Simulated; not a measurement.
# SmMn2Ge2 (I4/mmm): band structure with LDA

Aim: the band structure of SmMn2Ge2 with LDA.

Program: an electronic-structure code. These are calculated values, not measurements. Logs are shortened: lines on timing, memory, paths and dates and some standing lists are left out, and cuts for length are marked.

## (1) The crystal as given

It takes space group I4/mmm (No. 139, tetragonal). The conventional cell has a = 4.134 Å, b = 4.134 Å, c = 11.081 Å, α = 90.00°, β = 90.00°, γ = 90.00°. Sm (site symmetry 4/mmm) is surrounded by 8 Ge at 3.18 Å and 8 Mn at 3.46 Å. Around Ge (site symmetry 4mm) lie 1 Ge at 2.52 Å and 4 Mn at 2.56 Å. Mn (site symmetry -4m2) is surrounded by 4 Ge at 2.56 Å and 4 Mn at 2.92 Å.

The cell is a database's computed one.

## (2) Band structure, LDA, collinear spin, ferromagnetic start

input.yaml reads:

```yaml
crystal:
  lattice:
    - [-2.0669526445, 2.0669526445, 5.5406980549]
    - [2.0669526445, -2.0669526445, 5.5406980549]
    - [2.0669526445, 2.0669526445, -5.5406980549]
  atoms:
    - { symbol: Sm, position: [0.0, 0.0, 0.0], spin: 5.0 }
    - { symbol: Ge, position: [0.38647877, 0.38647877, 0.0] }
    - { symbol: Ge, position: [0.61352123, 0.61352123, 0.0] }
    - { symbol: Mn, position: [0.25, 0.75, 0.5], spin: 4.0 }
    - { symbol: Mn, position: [0.75, 0.25, 0.5], spin: 4.0 }
hamiltonian:
  xc: lda
  pseudopotentials: { kind: paw }
magnetization:
  spin_polarized: true
kpoints:
  mp_grid: { grid: [9, 9, 9] }
  band_path:
    path:
      - [[0.0, 0.0, 0.0], [-0.5, 0.5, 0.0], [-0.5, 0.5, -0.0695828304], [-0.2847914152, 0.2847914152, -0.2847914152], [0.0, 0.0, 0.0], [0.5, 0.5, -0.5], [0.2847914152, 0.7152085848, -0.7152085848], [0.0, 0.5, -0.5], [-0.25, 0.75, -0.25], [0.0695828304, 0.9304171696, -0.5], [0.5, 0.5, -0.5]]
      - [[-0.5, 0.5, 0.0], [-0.25, 0.75, -0.25]]
    npoints: 14
scf:
  occupations: { method: fermi_dirac, width: 0.05 }
  n_extra_bands: 12
output:
  forces: true
  stress: true
  eigenvalues: true
  fatbands: true
```

Potentials or basis: built-in PAW.

The run is started by

```bash
$ dft run input.yaml --threads 2 --pin off --max-ram 5632MiB --backend cpu --events-out ev --progress --plain --runs-dir out
```

What it wrote:

```text
Warning: the band count 49 (scf.n_extra_bands) hosts the net moment |M| = 13.0000 μB (N_el = 74) but caps the reachable moment at 2·n_bands − N_el = 24.0000 μB, below the 53 bands that the automatic rule leaves for it — a moment growing past the seed, or the majority channel's smearing tail, pins there with fewer empty majority states than that count leaves; raise or omit scf.n_extra_bands unless the cap is intended
Warning: where an SCF of this run starts from atoms to list the orders of its open shells, Sm (site 0, from 0) starts with 5.22 μB on its 4f shell, in the place of the 5.00 μB that the deck gives it: an open f shell starts with all that it can hold by Hund's first rule. To start from spheres of the given moment, type scf.initial_density.shell_occupations: []
Warning: RAYON_NUM_THREADS=2 ignored (pool sized by the plan → 2); use --threads N
basis.fft_grid_basis auto: the FFT boxes are laid along the combinations [[1, 0, 1], [0, 1, 1], [0, 0, 1]] of the cell's own vectors, 4.134, 4.134 and 6.264 Å long. The dense box has 30×30×45 points. Along the cell's own vectors, as sized, it would have 45×45×45, 2.25 times as many. Of the 16 symmetry operations that the crystal satisfies within crystal.symmetry.tolerance (time reversal apart; of a slab, those that keep its plane) the dense box along the cell's own vectors carries 16, and the one as laid loses 12 of those. basis.fft_grid_basis: typed keeps the cell's own vectors: state it where this run's energies or levels are differenced outside the engine with another run's, or held beside a run that keeps those vectors.
Sm: projections on atomic orbitals take those of the free atom [Kr 4d10] 4f6 5s2 5p6 5d0 6s2, of charge +0.00 (hamiltonian.pseudopotentials.projection_atoms); the dataset's partial waves leave at most 1.0e-3 of an orbital's norm unspanned inside its sphere
scf.n_extra_bands = 12 over 37 filled bands (N_el = 74.0): the run solves 49 bands
Engine: dft, aarch64-unknown-linux-gnu
Pseudopotentials: kind: paw
Pseudopotential: Sm, paw, valence charge 16, recommended cutoff 420 eV (normal), Sm.paw
Pseudopotential: Ge, paw, valence charge 14, recommended cutoff 420 eV (normal), Ge.paw
Pseudopotential: Mn, paw, valence charge 15, recommended cutoff 420 eV (normal), Mn.paw
Functional definition: SPW92
  exchange = slater_x
  correlation = pw_c
Crystal: 5 atoms, lattice volume = 94.686 Å³
Basis set: ecut = 420 eV, 1823 PW (Γ), FFT grids on a1+a3, a2+a3, a3
Bands: 49, of which v1, the nominal top of the filled ones, is band 37 counted from 1 (36 counted from 0)
Symmetry: 16 space group operations
Space group: I4/mmm (ITA 139), of the structure as read, at distance tolerance 4.6e-5 Å
Magnetic group: BNS 139.531 (UNI 1191), of the structure as read, at distance tolerance 4.6e-5 Å
k-points: 75 of 729
Non-local potential: Sm, projectors of the file, l = 0: 3, l = 1: 2, l = 2: 2, l = 3: 3
Non-local potential: Ge, projectors of the file, l = 0: 2, l = 1: 2, l = 2: 3, l = 3: 1
Non-local potential: Mn, projectors of the file, l = 0: 3, l = 1: 2, l = 2: 3, l = 3: 1
PAW form: soft (Blöchl's): semilocal exchange-correlation on the pseudo side does not see the compensation charge
PAW frozen core: Sm, regenerated for the run's functional, and the local potential with it (the file was generated under x = pbe(κ = 0.804, μ = 0.2195149727645171), c = pbe(β = 0.06672455060314922))
PAW frozen core: Ge, regenerated for the run's functional, and the local potential with it (the file was generated under x = pbe(κ = 0.804, μ = 0.2195149727645171), c = pbe(β = 0.06672455060314922))
PAW frozen core: Mn, regenerated for the run's functional, and the local potential with it (the file was generated under x = pbe(κ = 0.804, μ = 0.2195149727645171), c = pbe(β = 0.06672455060314922))
PAW one-centre angular grid: Sm, 590 points (default); XC on 64 Gauss nodes
PAW one-centre angular grid: Ge, 590 points (default); XC on 64 Gauss nodes
PAW one-centre angular grid: Mn, 590 points (default); XC on 64 Gauss nodes
Initial density: superposition of atomic densities (chi_scale 0.1, normalization cell, long waves kept (reshape's long-wave potential 0.01 eV rms))
[... 57 lines left out ...]
SCF iter  43: F=—  HF=-24163.478199 eV  |F-HF|=—  |Δ(HF+E_count)|=  5.82e-11  Δρ=4.24e-7 (↑4.24e-7 ↓7.56e-8)  dr2=3.22e-10  dr2_m=3.37e-11  M=1.025 μB ∫|m|=11.274 μB  β_m=0.90  ethr=1.00e-12  ⟨swp⟩=2.0  Hψ=9189  notcnv=0  defer=181
SCF iter  44: F=-24163.478199 eV  HF=-24163.478199 eV  |F-HF|=8.66e-10  |Δ(HF+E_count)|=  1.60e-10  Δρ=7.45e-7 (↑7.45e-7 ↓1.62e-7)  dr2=8.46e-10  dr2_m=1.09e-10  M=1.025 μB ∫|m|=11.274 μB  ethr=1.00e-12  ⟨swp⟩=5.7  Hψ=25396  notcnv=0
SCF 1 converged in 44 iterations: F = -24163.478199 eV  dr2 = 8.46e-10
WARN: the starting moments were not kept: 2 of 3 ended reversed and 1 kept their direction, counting a site from 0.1 μB. The largest reversed, site 4 (counted from 0, in the order of the report's site_moments_mub), started with +4.0 μB and closes at -2.4e0 μB in its sphere. The net magnetisation is 1.0e0 μB in size, at most 0.1 of the 13 μB that the starting moments add up to as vectors. The SCF closed on another magnetic arrangement than the starting moments describe; that does not show which of the two is lower. To try another start: change the starting moments (crystal.atoms[].spin, magnetization.per_species, magnetization.initial_magnetization, or on a non-collinear deck that types none of these the spinor_matrix: blocks that start its atoms; where the total moment is fixed, keep their sum and leave initial_magnetization as it is; typed ones take the place of any that the run laid by itself, positive ones on a crystal's lanthanoids without a Hubbard term where scf.initial_density.shell_occupations: [] is typed); see also scf.mixing.spin_hold.
WARN: an SCF from ferrimagnetic starting moments (5.44, 0.00, 0.00, 4.00, -4.00 Bohr magnetons, atom by atom) was not made, by what the run has read of turns of its moments that order reads lower: the deck asks for what bars it, or types moments that do (magnetization.spin_polarized, in the input reference, names some of the keys), or the run goes by scf.lower_state_search: light, the default, which as a rule tries one only behind a close that has lost an order of both signs, or on which an open d or half-filled 4f shell of a PAW file has lost a moment that was set nearer to Hund's than to what is left; or, under a Hubbard U, one that names an f shell that the input leaves bare beside given moments, or a larger moment for a shell of low spin that is given one. standard, with a start from the atoms, tries one behind each close (in a relaxation, ahead of its steps or at their end). To set out from that order, type those moments (crystal.atoms[].spin; where shells were raised to Hund's moment, beside crystal.symmetry.detect: false) under scf.lower_state_search: light. The bands of the close that named these starting moments, or of the one ahead of a search that led to it (under cold or Methfessel-Paxton smearing those of the Gaussian ahead of it) read a cost of -363.54 meV for the turn to them, carried on from a small turn (-407.02 by the pairs of d shells alone)
NSCF: frozen V_eff on 156 k-points
SCF converged after 44 iterations
Magnetization: 1.0255 μB (37.5127 up, 36.4873 down)
Absolute magnetization: 11.2769 μB (∫|ρ↑−ρ↓|, with the PAW one-centre terms)
Spin contamination: 4.6475 ħ² per cell (⟨S²⟩ above its minimum at these occupations)
Per-site moments (μB) at R_I (Å): [(5.618192301230407, 1.3127020586689346), (0.07348203559484091, 1.0378283161139117), (0.07348203559484094, 1.0378283161139117), (-2.4396376550051677, 1.0564810584461466), (-2.4396376550051677, 1.0564810584461466)]
Free energy (F): -24163.478199 eV
Harris-Foulkes:  -24163.478199 eV  (|F-HF|=8.66e-10)
Internal energy: -24163.360399 eV  (E = F + TS)
E sigma→0 (E₀):  -24163.419299 eV
Entropy (-TS):   -0.117800 eV (-23.560 meV/atom)
Fermi energy:    12.482819 eV
--- Per-component energies (eV) ---
  E_band       = -701.638704
  E_kinetic    = 1168.043161
  E_local      = -10034.138721  (includes V_loc(G=0)·N_el)
  E_nonlocal   = 1741.778787
  E_hartree    = 4245.201149
  E_xc         = -550.556495
  E_vxc        = -612.379669  (∫ρ·V_xc dr)
  E_paw        = -12400.137766  (= ΣΔE_a)
  E_vpaw       = -1455.345574  (= ΣTr[D̂ρ^β])
  E_aug_tail   = 0.000531  (compensation charges beyond the density's cutoff)
  E_ewald      = -8339.125708
  E_core_change = 5.574664  (= ΣΔE_core)
  E_smearing   = -0.117800  (= −TS)
  E_closure    = 0.000000  (closes the sum)
  Σ components = -24163.478199   (vs F -24163.478199, Δ=0.00e0)
--- Forces (eV/Å), atoms counted from 1 ---
  atom   1  Sm     0.00000000    -0.00000000     0.00000000
  atom   2  Ge     0.00000000    -0.00000000    -1.66095917
  atom   3  Ge    -0.00000000     0.00000000     1.66095917
  atom   4  Mn    -0.00000000     0.00000000    -0.00000000
  atom   5  Mn     0.00000000     0.00000000     0.00000000
  max |Σ_I F_I| component: 2.87e-18 eV/Å
--- Stress (GPa, compression-positive) ---
      -15.101161       0.000000      -0.000000
        0.000000     -15.101161       0.000000
       -0.000000       0.000000     -12.064507
  P = ⅓ Tr σ = -14.0889 GPa (-140.889 kbar)
--- Band table (eV; the first three rows and the last of 150) ---
  k-point 0 ↑: bands = ["-64.4084", "-64.3945", "-33.6273", "-33.6273", "-33.5641", "-33.5520", "-33.5520", "-33.5474", "-27.1414", "-11.7625", "-11.6940", "-11.6940", "-11.6217", "-11.6165", "-11.6162", "-11.6162", "-11.6138", "-11.6048", "-11.5684", "-6.6943", "-6.6943", "-6.6897", "1.8823", "5.2704", "7.5310", "10.6295", "10.6295", "11.3145", "11.6143", "11.6812", "11.6812", "12.0762", "12.2106", "12.2106", "12.3797", "12.3842", "12.4665", "12.4870", "12.4870", "12.7147", "13.2906", "13.5004", "13.5004", "14.1735", "14.4504", "15.2909", "15.2909", "15.8593", "16.0221"]
  k-point 1 ↑: bands = ["-64.4076", "-64.3954", "-33.6284", "-33.6178", "-33.5631", "-33.5620", "-33.5512", "-33.5483", "-27.1397", "-11.7623", "-11.6942", "-11.6937", "-11.6211", "-11.6174", "-11.6165", "-11.6161", "-11.6130", "-11.6052", "-11.5678", "-6.7227", "-6.7129", "-6.6840", "2.0760", "5.2432", "7.7205", "10.0728", "10.5364", "11.0005", "11.3680", "11.6995", "11.7907", "12.1781", "12.2181", "12.2414", "12.3325", "12.3837", "12.4509", "12.4825", "12.8171", "12.8535", "13.2624", "13.3584", "13.5538", "14.0520", "14.1860", "14.4739", "15.6314", "16.1347", "16.6705"]
  k-point 2 ↑: bands = ["-64.4055", "-64.3974", "-33.6312", "-33.5934", "-33.5871", "-33.5605", "-33.5508", "-33.5491", "-27.1356", "-11.7618", "-11.6948", "-11.6940", "-11.6196", "-11.6187", "-11.6173", "-11.6159", "-11.6111", "-11.6064", "-11.5663", "-6.7828", "-6.7601", "-6.6691", "2.5196", "5.2187", "8.0301", "9.4246", "10.0074", "10.4060", "11.4355", "11.8183", "11.8873", "12.1302", "12.2354", "12.2849", "12.3036", "12.3852", "12.4134", "12.6890", "12.7855", "13.0518", "13.0950", "13.2276", "13.5153", "13.7290", "13.8053", "14.5999", "16.4474", "16.4867", "16.5779"]
  k-point 74 ↓: bands = ["-66.9940", "-66.9822", "-36.1475", "-36.1340", "-36.1008", "-36.1007", "-36.0381", "-36.0380", "-24.7146", "-11.7469", "-11.6786", "-11.6785", "-11.6042", "-11.6004", "-11.6003", "-11.5919", "-11.5914", "-11.5825", "-11.5508", "-4.8745", "-4.8712", "-4.8290", "2.6940", "3.7767", "8.5852", "9.5566", "9.6482", "10.0106", "10.1087", "10.2850", "10.6215", "10.9288", "11.6123", "11.6548", "11.9799", "12.4704", "12.6648", "13.9602", "14.0485", "14.9924", "15.3809", "15.6028", "15.7843", "15.9041", "15.9150", "16.1055", "16.1384", "16.2677", "16.5249"]
```

It took 3 min on 2 threads of Arm Neoverse V1, shared host; peak memory 0.9 GiB.

Results:

```yaml
Free_energy: -24163.4782 eV
Pressure: -14.1 GPa
Band_gap_on_the_k_mesh: none (metal or under the smearing width)
Net_moment: 1.03 μB per cell
Absolute_moment: 11.28 μB per cell
Site_moments: Sm +5.62; Ge +0.07; Mn -2.44 μB
```

Stress tensor (GPa, compression positive):
```
-15.10   0.00   0.00
  0.00 -15.10   0.00
  0.00   0.00 -12.06
```

Levels at the corners of the path, in eV from the Fermi level:
Spin up:
```tsv
point	band 35	band 36	band 37	band 38	band 39	band 40	band 41	band 42
Γ	-0.10	-0.10	-0.02	0.00	0.00	0.23	0.81	1.02
X	-0.20	-0.15	-0.14	-0.08	-0.07	-0.01	0.81	0.97
Y	-0.21	-0.14	-0.14	-0.08	-0.06	-0.01	0.84	1.02
S	-0.15	-0.09	-0.08	0.00	0.02	0.46	0.62	0.83
Γ	-0.10	-0.10	-0.02	0.00	0.00	0.23	0.81	1.02
Z	-0.23	-0.23	-0.06	0.05	0.11	0.11	1.42	1.42
S1	-0.15	-0.09	-0.08	0.00	0.02	0.46	0.62	0.83
N	-0.10	-0.09	-0.09	0.03	0.35	0.42	0.55	0.67
P	-0.21	-0.14	-0.09	-0.09	-0.09	-0.01	0.89	0.89
Y1	-0.21	-0.14	-0.14	-0.08	-0.06	-0.01	0.84	1.02
Z	-0.23	-0.23	-0.06	0.05	0.11	0.11	1.42	1.42
X	-0.20	-0.15	-0.14	-0.08	-0.07	-0.01	0.81	0.97
P	-0.21	-0.14	-0.09	-0.09	-0.09	-0.01	0.89	0.89
```
Spin down:
| point | band 35 | band 36 | band 37 | band 38 | band 39 | band 40 |
| --- | --- | --- | --- | --- | --- | --- |
| Γ | -0.33 | -0.33 | -0.03 | 0.43 | 1.59 | 1.59 |
| X | -1.05 | -1.05 | -1.00 | 0.24 | 0.37 | 1.91 |
| Y | -1.06 | -0.88 | -0.72 | 0.24 | 0.38 | 1.94 |
| S | -1.39 | -0.14 | -0.09 | 0.17 | 2.34 | 2.56 |
| Γ | -0.33 | -0.33 | -0.03 | 0.43 | 1.59 | 1.59 |
| Z | -0.23 | -0.23 | -0.03 | 1.22 | 1.70 | 2.90 |
| S1 | -1.39 | -0.14 | -0.09 | 0.17 | 2.34 | 2.56 |
| N | -1.46 | -1.02 | 0.15 | 1.02 | 1.39 | 2.39 |
| P | -1.05 | -1.05 | -1.05 | 0.32 | 0.32 | 1.52 |
| Y1 | -1.06 | -0.88 | -0.72 | 0.24 | 0.38 | 1.94 |
| Z | -0.23 | -0.23 | -0.03 | 1.22 | 1.70 | 2.90 |
| X | -1.05 | -1.05 | -1.00 | 0.24 | 0.37 | 1.91 |
| P | -1.05 | -1.05 | -1.05 | 0.32 | 0.32 | 1.52 |

Caveat: the magnetic or orbital state may not be the lowest; spin-orbit coupling is left out, which moves the levels of the heavy elements; without U or exact exchange the f levels are misplaced, which can close gaps and shift moments and volumes; the PAW data sets come from PBE, with cores solved anew for the run's functional, which leaves a small shift of forces and pressure; the starting moments weren't kept. The state reached can hang on the start; a lower one may exist.
